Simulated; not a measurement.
Input of a run:

Contents of input.yaml:

```yaml
crystal:
  lattice:
    - [3.744669, -1.831055, 0.0]
    - [3.744669, 1.831055, 0.0]
    - [-0.726847, 0.0, 6.465946]
  atoms:
    - { symbol: Br, position: [0.354226, 0.354226, 0.766772] }
    - { symbol: Br, position: [0.645774, 0.645774, 0.233228] }
    - { symbol: Cr, position: [0.0, 0.0, 0.0], spin: 3.0 }
hamiltonian:
  xc: blyp
  pseudopotentials: { kind: paw }
  dispersion: d4
magnetization:
  spin_polarized: true
kpoints:
  mp_grid: { grid: [8, 8, 4] }
scf:
  occupations: { method: fermi_dirac, width: 0.05 }
output:
  forces: true
  stress: true
  write_density: true
  write_potential: true
  elf: true
  volumetric_format: npy
relax:
  f_tol: 0.01
  max_steps: 40
  cell: { stress_tol: 0.05 }
```

Potentials or basis: built-in PAW.

Launch:

```sh
$ dft run input.yaml --threads 2 --pin off --max-ram 5632MiB --backend cpu --events-out ev --progress --plain --runs-dir out
```

Question: What does it give for the net moment?

Answer: 4.00 μB per cell.

Question: Predict the relaxed volume.

Answer: 27.30 Å³/atom.

Question: Estimate the space group after relaxing (to 0.05 Å).

Answer: C2/m (No. 12).

The path:
| step | energy change (eV) | largest force (eV/Å) | volume (Å³) |
| --- | --- | --- | --- |
| 1 | 0.0000 | 0.5783 | 88.67 |
| 2 | -0.0163 | 0.1698 | 89.14 |
| 3 | -0.0389 | 0.1653 | 87.02 |
| 4 | -0.0620 | 0.1307 | 84.35 |
| 5 | -0.0680 | 0.0721 | 83.09 |
| 6 | -0.0702 | 0.0692 | 82.23 |
| 7 | -0.0713 | 0.0380 | 81.93 |
| 8 | -0.0715 | 0.0177 | 81.91 |
| 9 | -0.0716 | 0.0132 | 81.96 |
| 10 | -0.0716 | 0.0063 | 81.89 |
| 11 | -0.0705 | 0.0060 | 81.89 |

Caveat: the plane-wave basis is chosen anew once the cell has moved, so the energies of steps on either side of that aren't comparable; the PAW data sets come from PBE, with cores solved anew for the run's functional, which leaves a small shift of forces and pressure.

Timing: the BLYP+D4 cell relaxation behind this (3 atoms in its input) needed 36 s of wall time on 2 threads of AMD EPYC 9R45 (Zen 5), with a peak memory of 0.61 GiB. The host was shared, and the program was a development build.
